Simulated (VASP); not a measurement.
Crystal: MnI2.

```
Mn I
1.0
     4.16000    0.00000    0.00000
    -2.08000    3.60267    0.00000
     0.00000    0.00000   13.64000
Mn I
2 4
Direct
  0.00000 0.00000 0.00000
  0.00000 0.00000 0.50000
  0.33333 0.66667 0.12500
  0.66667 0.33333 0.37500
  0.33333 0.66667 0.62500
  0.66667 0.33333 0.87500
```

Base run:

* Program: VASP 6.6.1
* Functional: PBEsol
* Potentials or basis: VASP PAW PBE potentials, release 64 (Mn_pv, I)
* Cutoff: 450 eV
* k mesh: 6 × 6 × 2
* Occupations: gaussian, width 0.05 eV
* Spin: collinear spin, ferromagnetic start
* Starting moments: [5.0, 5.0, 0.0, 0.0, 0.0, 0.0] μB

Its results: band gap on the k mesh 1.09 eV; pressure -2.5 GPa; largest force 0.526 eV/Å.

**Question.** The run is repeated on the same cell with these changes: spin from collinear spin, ferromagnetic start to no spin polarisation. What comes out?

**Answer.** Band gap on the k mesh none (metal or under the smearing width); pressure -9.8 GPa; largest force 1.843 eV/Å.

Caveats: the PAW data sets were made with another functional, which shifts forces and pressure a little; the cell's inner coordinates are idealised or old, which leaves forces on the atoms; this functional lacks dispersion, which binds the layers, so the pressure and a relaxed spacing across them are unreliable; spin-orbit coupling is left out, which moves the levels of the heavy elements (some runs); semilocal functionals often make such compounds metallic where correlation or magnetic order opens a gap, which also shifts bond lengths (some runs).

A k mesh can miss the band edges.

Cost: of two timed runs behind this (PBEsol single point; inputs of 6 atoms), the shorter took 96 s of wall time and the longer 3.3 min, on one MPI rank of Intel Xeon Platinum 8488C (Sapphire Rapids). Launch command: `mpirun -np 1 vasp_std > vasp.out`. The hosts were shared, so the times are rough.
